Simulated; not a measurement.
# ZrO₂: ⁹¹Zr NMR of the central transition

Cell: a refined structure from the COD, its atoms then relaxed with PBE in this cell.

Space group P2_1/c (No. 14); a = 5.1420, b = 5.2087, c = 5.3099 Å, β = 99.17°.

| site | Wyckoff | site symmetry | x | y | z |
| --- | --- | --- | --- | --- | --- |
| Zr | 4e | 1 | 0.2768 | 0.0423 | 0.2098 |
| O5 | 4e | 1 | 0.0719 | 0.3389 | 0.3392 |
| O9 | 4e | 1 | 0.4479 | 0.7581 | 0.4795 |

One atom of each set is listed.

Level of theory: DFT, PBE, plane waves and PAW, scalar-relativistic, 420 eV cutoff, Γ-centred 6×6×6 k-points, Fermi–Dirac smearing 0.02 eV.

⁹¹Zr has I = 5/2 and Q = -176.0 mb (Pyykkö 2018); at 23.5 T its Larmor frequency is ν₀ = 93.4 MHz. Only the quadrupole interaction is simulated: positions count from each site's isotropic chemical shift, and shift anisotropy, dipolar and J coupling are left out.

Problem. Simulate the second-order pattern (static powder, Gaussian broadening 7 kHz) of site Zr (7 O at 2.05–2.25 Å).

Solution. The calculation gives C_Q = -24.0 MHz and η = 0.13, so ν_Q = 3.59 MHz and the centre of gravity lies at -397 ppm (-37.1 kHz).

offset (kHz), height and a bar:
```
   -152.7          0 
   -144.9          4 #
   -137.1         40 ############
   -129.3         60 ##################
   -121.5         67 ####################
   -113.7         82 #########################
   -105.9        100 ##############################
    -98.2         77 #######################
    -90.4         63 ###################
    -82.6         56 #################
    -74.8         52 ################
    -67.0         49 ###############
    -59.2         47 ##############
    -51.4         45 #############
    -43.6         44 #############
    -35.9         43 #############
    -28.1         42 #############
    -20.3         42 #############
    -12.5         42 #############
     -4.7         42 ############
      3.1         35 ##########
     10.9         34 ##########
     18.7         35 ###########
     26.4         38 ###########
     34.2         41 ############
     42.0         46 ##############
     49.8         55 #################
     57.6         78 ########################
     65.4         91 ###########################
     73.2         47 ##############
     81.0          4 #
     88.7          0
```

At this cell the principal stresses reach 6 GPa in size with PBE, which can matter for small gradients. Without spin–orbit coupling (the program notes it for Zr) the gradients can shift by some per cent, and by up to a factor of two, as the program warns.

Cost: the run behind this (12 atoms in its input) took 30 s on 4 threads of Arm Neoverse V2, with a peak memory of 0.93 GiB. The command was `dft run input.yaml --threads 4 --pin off --max-ram 8192MiB --backend cpu --events-out ev --progress --plain --runs-dir out`. The host was shared with other jobs. The program was a development build.
